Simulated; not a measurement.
**What moves the field gradients of Sr₃Ti₂O₇?**

Cell of run 1: an entry of the Crystallography Open Database (COD).

Space group I4/mmm (No. 139); a = 3.8990, c = 20.4000 Å.

| site | Wyckoff | site symmetry | x | y | z |
| --- | --- | --- | --- | --- | --- |
| Sr1 | 2b | 4/mmm | 0.0000 | 0.0000 | 0.5000 |
| Sr2 | 4e | 4mm | 0.0000 | 0.0000 | 0.3150 |
| Ti | 4e | 4mm | 0.0000 | 0.0000 | 0.0950 |
| O6 | 2a | 4/mmm | 0.0000 | 0.0000 | 0.0000 |
| O7 | 4e | 4mm | 0.0000 | 0.0000 | 0.1900 |
| O9 | 8g | 2mm. | 0.0000 | 0.5000 | 0.0950 |

One atom of each set is listed; the run and its k-mesh use a cell of 12 atoms with edges of 10.57, 10.57, 10.57 Å.

Relaxed positions (PBE, cell held):

Sr1 (0.0000, 0.0000, 0.5000)
Sr2 (0.0000, 0.0000, 0.3153)
Ti (0.0000, 0.0000, 0.0979)
O6 (0.0000, 0.0000, 0.0000)
O7 (0.0000, 0.0000, 0.1942)
O9 (0.0000, 0.5000, 0.0963)

All runs are DFT with the program (plane waves and PAW, scalar-relativistic unless spin–orbit coupling is named, Γ-centred meshes, Fermi–Dirac smearing where given) in this cell.

Run 1: PBE, gradients read without the response of the cores, atoms as given; 420 eV, 7×7×7 k-points, smearing 0.02 eV.
Run 2: PBE, gradients read without the response of the cores, atoms relaxed; 420 eV, 7×7×7 k-points, smearing 0.02 eV.
Run 3: r2SCAN, gradients read without the response of the cores, at the relaxed atoms; 500 eV, 7×7×7 k-points, smearing 0.02 eV.

```json
{"run": "1", "Sr2 V_zz (η)": "-3.03 (0.00)", "Ti V_zz (η)": "-1.78 (0.00)", "O6 V_zz (η)": "0.58 (0.00)"}
```

The results of the other runs, out of order. V_zz in 10²¹ V/m²; 3 of the 6 sets of like atoms are followed.

```
result  Sr2 V_zz (η)   Ti V_zz (η)  O6 V_zz (η)
     A  -4.50 (0.00)  0.091 (0.00)  1.62 (0.00)
     B  -4.67 (0.00)   0.11 (0.00)  1.93 (0.00)
```

Task: Which result belongs to which run?

Result: A is run 2, B is run 3. Taken one at a time, the positions of the atoms (as given or relaxed) move the tensors on these sites by up to 1.87 (largest principal value of the change, on Ti), the functional (r2SCAN with its higher cutoff) by 0.31 (O6).

Without spin–orbit coupling (the program notes it for Sr) the gradients can shift by some per cent, and by up to a factor of two, as the program warns. In run 1 the atoms aren't at the calculated equilibrium (largest force 1.1 eV/Å).

Cost: 3 timed runs behind this (inputs of 12 atoms) took 17 to 48 s of wall time each, on one thread of AMD EPYC 9R14 (Zen 4). Launch command: `dft run input.yaml --threads 1 --pin off --max-ram 3072MiB --backend cpu --events-out ev --progress --plain --runs-dir out`. The hosts were shared with other jobs. The program was a development build.
